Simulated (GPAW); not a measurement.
# LiCl (Fm-3m) in GPAW: notebook

Aim: see how the results for LiCl move with the level of theory and the settings. Levels: r2SCAN+D3(BJ), PBE, LDA, SCAN+D3(BJ), r2SCAN. Tasks: equation of state, band structure.

All numbers are computed with GPAW 26.7.0; they aren't measurements. Logs are shortened: lines on timing, memory, paths and dates and some standing lists are left out, and cuts for length are marked. The log counts tension as positive stress, the text compression.

**1. Starting point**

Symmetry: Fm-3m, No. 225, cubic system. The conventional cell has a = 5.130 Å, b = 5.130 Å, c = 5.130 Å, α = 90.00°, β = 90.00°, γ = 90.00°. Cl (site symmetry m-3m) has 6 Li at 2.56 Å as nearest neighbours. Li (site symmetry m-3m) is surrounded by 6 Cl at 2.56 Å.

**2. Equation of state, r2SCAN+D3(BJ)**

Contents of run.py:

```python
from ase import Atoms
from ase.calculators.mixing import SumCalculator
from ase.eos import EquationOfState
from ase.io import Trajectory
from ase.units import GPa
from dftd3.ase import DFTD3
from gpaw import GPAW, PW

atoms = Atoms(['Cl', 'Li'],
              cell=[[0.0, 2.56477, 2.56477],
                    [2.56477, 0.0, 2.56477],
                    [2.56477, 2.56477, 0.0]],
              scaled_positions=[[0.5, 0.5, 0.5],
                                [0.0, 0.0, 0.0]],
              pbc=True)

traj = Trajectory('eos.traj', 'w')
volumes, energies = [], []
for x in [0.94, 0.96, 0.98, 1.0, 1.02, 1.04, 1.06]:
    a = atoms.copy()
    a.set_cell(atoms.cell * x**(1 / 3), scale_atoms=True)
    calc = GPAW(mode=PW(800),
                xc='MGGA_X_R2SCAN+MGGA_C_R2SCAN',
                kpts={'size': (7, 7, 7), 'gamma': True},
                occupations={'name': 'fermi-dirac', 'width': 0.05},
                nbands=11,
                convergence={'density': 1e-05, 'energy': 1e-05},
                maxiter=150,
                txt=f'eos-{x:.2f}.txt')
    a.calc = SumCalculator([calc, DFTD3(method='r2scan', damping='d3bj')])
    energies.append(a.get_potential_energy())
    volumes.append(a.get_volume())
    p = -a.get_stress()[:3].mean() / GPa
    calc.write(f'eos-{x:.2f}.gpw')
    traj.write(a)
    print(f'{x:.2f} {volumes[-1]:10.4f} A^3 {energies[-1]:14.6f} eV {p:9.3f} GPa', flush=True)

v0, e0, B = EquationOfState(volumes, energies, eos='birchmurnaghan').fit()
print(f'V0 = {v0:.4f} A^3, E0 = {e0:.6f} eV, B0 = {B / GPa:.2f} GPa')
```

Potentials or basis: GPAW PAW data sets (gpaw-data 1.2.1), pw.

Run with:

```sh
$ OMP_NUM_THREADS=1 python run.py
```

What it wrote:

```text
__  _  _
 | _ |_)|_||  |
 |__||  | ||/\| - 26.7.0

Input parameters:
  mode=PW(ecut=800.0),
  convergence={'density': 1e-05, 'energy': 1e-05},
  kpts=MonkhorstPack(size=(7, 7, 7), gamma=True),
  maxiter=150,
  nbands=11,
  occupations=Occupations(name='fermi-dirac', width=0.05),
  xc=XC(name='MGGA_X_R2SCAN+MGGA_C_R2SCAN')

Diagonalizing LCAO Hamiltonian
Converting LCAO to pw mode

               Cl

       Li

Atoms  # Å, Bohr magnetons
|   | symbol |        x |        y |        z |    initial magnetic moments |
|---|--------|----------|----------|----------|-----------------------------|
| 0 |     Cl | 2.512413 | 2.512413 | 2.512413 | ( 0.0000,  0.0000,  0.0000) |
| 1 |     Li | 0.000000 | 0.000000 | 0.000000 | ( 0.0000,  0.0000,  0.0000) |

Unit cell  # Å
| periodic |        x |        y |        z |  lengths |    angles |
|----------|----------|----------|----------|----------|-----------|
|      yes | 0.000000 | 2.512413 | 2.512413 | 3.553089 | 60.000000 |
|      yes | 2.512413 | 0.000000 | 2.512413 | 3.553089 | 60.000000 |
|      yes | 2.512413 | 2.512413 | 0.000000 | 3.553089 | 60.000000 |

Number of symmetries: 48
Symmetry operations  # r_c * U_cc + t_c -> r_c
|    | kind |            matrix            |
|----|------|------------------------------|
|  0 |  σ   |  1, 0, 0,  1, 0,-1,  1,-1, 0 |
|  1 |  C2  |  1, 0, 0,  1,-1, 0,  1, 0,-1 |
|  2 |  E   |  1, 0, 0,  0, 1, 0,  0, 0, 1 |
|  3 |  σ   |  1, 0, 0,  0, 0, 1,  0, 1, 0 |
|  4 |  C4  |  1, 0,-1,  1, 0, 0,  1,-1, 0 |
|  5 |  S6  |  1, 0,-1,  1,-1, 0,  1, 0, 0 |
|  6 |  σ   |  1, 0,-1,  0, 1,-1,  0, 0,-1 |
|  7 |  C3  |  1, 0,-1,  0, 0,-1,  0, 1,-1 |
|  8 |  S6  |  1,-1, 0,  1, 0, 0,  1, 0,-1 |
|  9 |  C4  |  1,-1, 0,  1, 0,-1,  1, 0, 0 |
| 10 |  C3  |  1,-1, 0,  0,-1, 1,  0,-1, 0 |
| 11 |  σ   |  1,-1, 0,  0,-1, 0,  0,-1, 1 |
| 12 |  σ   |  0, 1, 0,  1, 0, 0,  0, 0, 1 |
| 13 |  C4  |  0, 1, 0,  0, 1,-1, -1, 1, 0 |
| 14 |  C3  |  0, 1, 0,  0, 0, 1,  1, 0, 0 |
| 15 |  S6  |  0, 1, 0, -1, 1, 0,  0, 1,-1 |
| 16 |  C2  |  0, 1,-1,  1, 0,-1,  0, 0,-1 |
| 17 |  σ   |  0, 1,-1,  0, 1, 0, -1, 1, 0 |
| 18 |  S4  |  0, 1,-1,  0, 0,-1,  1, 0,-1 |
| 19 |  C4  |  0, 1,-1, -1, 1, 0,  0, 1, 0 |
| 20 |  C3  |  0, 0, 1,  1, 0, 0,  0, 1, 0 |
| 21 |  σ   |  0, 0, 1,  0, 1, 0,  1, 0, 0 |
| 22 |  S6  |  0, 0, 1,  0,-1, 1, -1, 0, 1 |
| 23 |  C4  |  0, 0, 1, -1, 0, 1,  0,-1, 1 |
| 24 |  S4  |  0, 0,-1,  1, 0,-1,  0, 1,-1 |
| 25 |  C3  |  0, 0,-1,  0, 1,-1,  1, 0,-1 |
| 26 |  C2  |  0, 0,-1,  0,-1, 0, -1, 0, 0 |
| 27 |  S6  |  0, 0,-1, -1, 0, 0,  0,-1, 0 |
| 28 |  S4  |  0,-1, 1,  1,-1, 0,  0,-1, 0 |
| 29 |  C4  |  0,-1, 1,  0, 0, 1, -1, 0, 1 |
| 30 |  C2  |  0,-1, 1,  0,-1, 0,  1,-1, 0 |
| 31 |  σ   |  0,-1, 1, -1, 0, 1,  0, 0, 1 |
| 32 |  C3  |  0,-1, 0,  1,-1, 0,  0,-1, 1 |
| 33 |  S6  |  0,-1, 0,  0, 0,-1, -1, 0, 0 |
| 34 |  S4  |  0,-1, 0,  0,-1, 1,  1,-1, 0 |
| 35 |  C2  |  0,-1, 0, -1, 0, 0,  0, 0,-1 |
| 36 |  C2  | -1, 1, 0,  0, 1, 0,  0, 1,-1 |
| 37 |  S6  | -1, 1, 0,  0, 1,-1,  0, 1, 0 |
| 38 |  S4  | -1, 1, 0, -1, 0, 1, -1, 0, 0 |
| 39 |  C3  | -1, 1, 0, -1, 0, 0, -1, 0, 1 |
| 40 |  S6  | -1, 0, 1,  0, 0, 1,  0,-1, 1 |
| 41 |  C2  | -1, 0, 1,  0,-1, 1,  0, 0, 1 |
| 42 |  C3  | -1, 0, 1, -1, 1, 0, -1, 0, 0 |
| 43 |  S4  | -1, 0, 1, -1, 0, 0, -1, 1, 0 |
| 44 |  C2  | -1, 0, 0,  0, 0,-1,  0,-1, 0 |
| 45 |  i   | -1, 0, 0,  0,-1, 0,  0, 0,-1 |
| 46 |  σ   | -1, 0, 0, -1, 1, 0, -1, 0, 1 |
| 47 |  C2  | -1, 0, 0, -1, 0, 1, -1, 1, 0 |

BZ-sampling:
  Number of BZ points: 343
  Number of IBZ points: 20

  Monkhorst-Pack size: [7, 7, 7]
  Monkhorst-Pack shift: [0, 0, 0]

K-points  # in reciprocal-cell coordinates
|     |                                coordinates |     weight |
|-----|--------------------------------------------|------------|
|   0 | (  0.00000000,   0.00000000,   0.00000000) | 0.00291545 |
|   1 | (  0.14285714,   0.14285714,   0.00000000) | 0.01749271 |
|   2 | (  0.14285714,   0.14285714,   0.14285714) | 0.02332362 |
|   3 | (  0.28571429,   0.14285714,   0.14285714) | 0.03498542 |
|   4 | (  0.28571429,   0.28571429,   0.00000000) | 0.01749271 |
|   5 | (  0.28571429,   0.28571429,   0.14285714) | 0.06997085 |
|   6 | (  0.28571429,   0.28571429,   0.28571429) | 0.02332362 |
|   7 | (  0.42857143,  -0.28571429,  -0.28571429) | 0.03498542 |
|   8 | (  0.42857143,   0.28571429,  -0.42857143) | 0.13994169 |
|   9 | (  0.42857143,   0.28571429,  -0.28571429) | 0.06997085 |
| ... |                                            |            |
|  19 | (  0.42857143,   0.42857143,   0.42857143) | 0.02332362 |

Plane wave coefficients: 1647
Cutoff: 800.0 eV

Spin-components: 1 (collinear spins)
Bands:           11
Projectors:      8
Spin-degeneracy: 2
Datatype:        complex128

Parallelization:
  kpt:    1
  domain: 1
  band:   1

Density:
  Valence electrons: 8.0
  Components: 1
  Grid points: [24 24 24]
  Charge: 0.0  # |e|

Potential:
  Grid points: [24 24 24]

species:
  Cl:
    name:    Chlorine
    Z:       17.0
    valence: 7
    core:    10
    charge:  0.0  # [|e|]
    compensation charges:
      type: gauss
      rc: 0.25  # [Å]
      lmax: 2
    cutoffs:
      filter: 1.40  # [Å]
      core: 1.49  # [Å]
    projectors
    | kind |    occ | energy [eV] | rcut [Å] |
    |------|--------|-------------|----------|
    |   3s |  2.000 |     -20.689 |    0.794 |
    |   3p |  5.000 |      -8.594 |    0.794 |
    |    s |        |       6.523 |    0.794 |
    |    p |        |      18.617 |    0.794 |
    |    d |        |       0.000 |    0.794 |

    Using partial waves for Cl as LCAO basis

  Li:
    name:    Lithium
    Z:       3.0
    valence: 1
    core:    2
    charge:  0.0  # [|e|]
    compensation charges:
      type: gauss
      rc: 0.33  # [Å]
      lmax: 2
    cutoffs:
      filter: 1.91  # [Å]
      core: 2.55  # [Å]
    projectors
    | kind |    occ | energy [eV] | rcut [Å] |
    |------|--------|-------------|----------|
    |   2s |  1.000 |      -2.874 |    1.058 |
    |   2p |  0.000 |      -1.090 |    1.058 |
    |    s |        |      24.337 |    1.058 |

    Using partial waves for Li as LCAO basis

Reference energy: -12757.737216  # eV

eigensolver:
  PPCG
  Converge bands: occupied
  niter=2

density mixing:
  MSR1-Mixer
  Pratt-step length: 0.05
  Maximum mixing coefficient: 0.75
  Old densities: 10
  SVD Regularization: 0.005
  Good broyden scale: 1.0
  Trust region scale: 1.0
  Backstep threshold: 4.0
  History deletion threshold: 6.0
  Fourier metric: weight=20.0, sigma=0.015

occupation numbers:
  Fermi-Dirac:
    width: 0.0500  # eV

poisson solver:
  ecut: 6400.0  # eV

xc functional:
  name: MGGA_X_R2SCAN+MGGA_C_R2SCAN with 2 nearest neighbor stencil

convergence criteria:
[... 6 lines left out ...]
|iter     | |      energy | eigst |  dens |
|---------|-|-------------|-------|-------|
|iter:   1| |  -14.016486 | -0.54 |       |
|iter:   2| |  -12.260826 | -1.43 | -1.28 |
|iter:   3| |-7431.928781 | +2.90 | -1.24 |
|iter:   4| |   -7.232616 | +2.18 | +1.05 |
|iter:   5| |  -12.235018 | +0.81 | -0.62 |
|iter:   6| |  -12.294964 | -1.40 | -1.92 |
|iter:   7| |  -12.293266 | -3.00 | -1.87 |
|iter:   8| |  -12.292372 | -4.09 | -2.09 |
|iter:   9| |  -12.292205 | -5.24 | -2.40 |
|iter:  10| |  -12.292023 | -4.94 | -2.53 |
|iter:  11| |  -12.291983 | -5.54 | -2.88 |
|iter:  12| |  -12.291977c| -6.46 | -3.28 |
|iter:  13| |  -12.291976c| -6.95 | -3.60 |
|iter:  14| |  -12.291975c| -7.70c| -4.05 |
|iter:  15| |  -12.291975c| -7.47c| -4.59 |
|iter:  16| |  -12.291975c| -8.39c| -5.47c|

Converged in 16 steps
Energy contributions relative to reference atoms: (reference = -12757.737216)

Energy contributions:
  Kinetic:           4.902250
  Coulomb:          -4.833295
  Zero:             -0.026158
  External:          0.000000
  Xc:              -12.334772
  Entropy:          -0.000000
  Spinorbit:         0.000000
  ----------------------------
  Free energy:     -12.291975
  Extrapolated:    -12.291975

dipole moment: (-2.889784, -2.889784, -2.889784)  # |e|*Ang

Fermi level: 7.161
Eigenvalues  # (at kpt = [0.000, 0.000, 0.000])
| band index |      eig [eV] | occ [0-2] |
|------------|---------------|-----------|
|          0 |       -13.356 |     2.000 |
|          1 |         0.873 |     2.000 |
|          2 |         0.873 |     2.000 |
|          3 |         0.873 |     2.000 |
|          4 |         8.499 |     0.000 |
|          5 |        13.441 |     0.000 |
|          6 |        13.441 |     0.000 |
|          7 |        13.441 |     0.000 |
|          8 |        16.158 |     0.000 |
|          9 |        17.120 |     0.000 |
|         10 |        17.136 |     0.000 |

Gap: 7.626 eV
Transition (v -> c):
  (s=0, k=0, n=3, [0.00, 0.00, 0.00]) -> (s=0, k=0, n=4, [0.00, 0.00, 0.00])
No difference between direct/indirect transitions

Stress tensor  # eV/Ang^3
|         x |         y |         z |
|-----------|-----------|-----------|
| -0.015959 | -0.000000 | -0.000000 |
| -0.000000 | -0.015959 | -0.000000 |
| -0.000000 | -0.000000 | -0.015959 |

# Writing to eos-0.94.gpw (mode='')
```

Wall time 3.1 min (1 thread of Intel Xeon at 2.60GHz (Ice Lake), shared host); peak memory 0.4 GiB.

What came out:

* Equilibrium volume: 16.43 Å³/atom (rough: see the caveat)
* Bulk modulus: 37 GPa (rough)

Energy against volume, from the lowest point:
```
volume (Å³/atom)  energy (meV/atom)
          15.859               2.43
          16.196               0.34
          16.534               0.00
          16.871               1.22
          17.209               3.86
          17.546               7.75
          17.883              12.77
```

Caveat: the PAW data sets were made with another functional, which shifts forces and pressure a little.

[end of part 1 of 2]
